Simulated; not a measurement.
# LaIO: the band gap up the ladder of functionals

An exercise on one series of results from a longer session: the logs are not shown, and one member is left open.

The runs shown are made with an electronic-structure code. PAW datasets, plane waves. No spin polarisation and no zero-point or thermal motion.

**Starting point**

The cell was relaxed beforehand with r2SCAN+rVV10.

Space group P4/nmm (No. 129), tetragonal; a = 4.152 Å, c = 9.128 Å in the conventional setting, 26.23 Å³ an atom. Around La lie 4 O at 2.39 Å and 4 I at 3.48 Å; around I lie 4 La at 3.48 Å and 4 O at 3.69 Å; around O lie 4 La at 2.39 Å.

The structure in full:

```
La I O
1.0
     4.15245    0.00000    0.00000
     0.00000    4.15245    0.00000
     0.00000    0.00000    9.12835
La I O
2 2 2
Direct
  0.00000 0.50000 0.12981
  0.50000 0.00000 0.87019
  0.00000 0.50000 0.66588
  0.50000 0.00000 0.33412
  0.00000 0.00000 0.00000
  0.50000 0.50000 0.00000
```

Set-up of the first run:

input.yaml

```yaml
crystal:
  lattice:
    - [4.1524517337, 0.0, 0.0]
    - [0.0, 4.1524517337, 0.0]
    - [0.0, 0.0, 9.1283499593]
  atoms:
    - { symbol: La, position: [0.0, 0.5, 0.1298147756] }
    - { symbol: La, position: [0.5, 0.0, 0.8701852244] }
    - { symbol: I, position: [0.0, 0.5, 0.6658835945] }
    - { symbol: I, position: [0.5, 0.0, 0.3341164055] }
    - { symbol: O, position: [0.0, 0.0, 0.0] }
    - { symbol: O, position: [0.5, 0.5, 0.0] }
kpoints:
  mp_grid: { grid: [6, 6, 4] }
  band_path:
    path:
      - [[0.0, 0.0, 0.0], [-4.076762551615e-52, 0.5, 0.0], [0.5, 0.5, 0.0], [0.0, 0.0, 0.0], [0.0, 0.0, 0.5], [-4.076762551615e-52, 0.5, 0.5], [0.5, 0.5, 0.5], [0.0, 0.0, 0.5]]
      - [[-4.076762551615e-52, 0.5, 0.0], [-4.076762551615e-52, 0.5, 0.5]]
      - [[0.5, 0.5, 0.0], [0.5, 0.5, 0.5]]
    npoints: 10
hamiltonian:
  xc: pbe
scf:
  occupations: { method: fermi_dirac, width: 0.02 }
  n_extra_bands: 5
output:
  forces: true
  stress: true
  eigenvalues: true
```

On the command line:

```console
$ dft run input.yaml --threads 2 --pin off --max-ram 29491MiB --backend cpu --events-out ev --progress --plain --runs-dir out
```

Among the steps run: PBE band path; r2SCAN at the same geometry; Single point with HSE06; Single point with PBE+SOC; Single point with PBE0; LDA at the same geometry; Single point with DDH-PBE0; r2SCANh at the same geometry.

One table of the session follows, with a row left open; its other results are not shown here.

```
   level  gap (eV)
     PBE      3.23
  r2SCAN      3.75
   HSE06         ?
 PBE+SOC      2.91
    PBE0      5.31
     LDA      3.11
DDH-PBE0      4.95
 r2SCANh      4.55
```

Estimate the missing values for HSE06.

**Answer.** gap (eV): 4.59. In the column «gap (eV)» it lies between r2SCANh (4.55) and DDH-PBE0 (4.95).

Meshes: PBE 6×6×4, r2SCAN 6×6×4, HSE06 4×4×2, PBE+SOC 6×6×4, PBE0 4×4×2, LDA 6×6×4, DDH-PBE0 4×4×2, r2SCANh 4×4×2

What this shows: PBE+SOC gives the least gap, 2.91 eV, and PBE0 the largest, 5.31 eV. PBE reaches 70 % of the HSE06 value, and r2SCAN 82 %. PBE0 lies 0.72 eV above HSE06, which differs from it by screening the long-range exchange.

Caveats from the session: Warnings in the runs' records: stress exchange threshold loose, stress scf threshold loose.

Time and hardware: 8 timed runs behind this (inputs of 6 atoms) took 8 s to 4.9 min of wall time each (median 83 s), on 2 threads of AMD EPYC 7R13 (Zen 3), plus one NVIDIA H100 GPU for 5 of the runs. For example: LDA single point, 8 s on 2 threads; PBE band structure, 13 s on 2 threads; r2SCAN single point, 16 s on 2 threads; r2SCANh single point, 1.7 min on one NVIDIA H100 GPU, with 2 threads; HSE06 single point, 2.3 min on one NVIDIA H100 GPU, with 2 threads; PBE0 single point, 4.9 min on one NVIDIA H100 GPU, with 2 threads. The times give a sense of scale, and aren't a controlled comparison. The hosts were shared, and the program was a development build.
